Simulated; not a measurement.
Input and command of a calculation (plane waves; scalar-relativistic PAW potentials unless the input names others):

```yaml
crystal:
  lattice:
    - [3.6725175388, 0.0, 0.0]
    - [0.0, 3.6725175388, 0.0]
    - [0.0, 0.0, 3.6725175388]
  atoms:
    - { symbol: Cu, position: [0.0, 0.5, 0.5] }
    - { symbol: Cu, position: [0.5, 0.0, 0.5] }
    - { symbol: Cu, position: [0.5, 0.5, 0.0] }
    - { symbol: Pd, position: [0.0, 0.0, 0.0] }
basis:
  ecutwfc: 500
kpoints:
  mp_grid: { grid: [12, 12, 12] }
hamiltonian:
  xc: r2scan
scf:
  occupations: { method: gaussian, width: 0.1 }
  max_iter: 60
output:
  forces: true
  eigenvalues: true
  stress: true
accuracy: [1, 2]
```

```bash
dft run input.yaml --threads 1 --pin off --max-ram 2560MiB --backend cpu --events-out ev --progress --plain --runs-dir out
```

**Question.** What is wrong with this input?

**Answer.** The program refuses it, because of a value of the wrong type (accuracy: not typed → [1, 2]). Without that key it is accepted.

Abridged log:
```
Error: YAML parse error: error: line 24 column 11: expected string scalar
  --> <input>:24:11
   |
22 |   eigenvalues: true
23 |   stress: true
24 | accuracy: [1, 2]
   |           ^ expected string scalar
```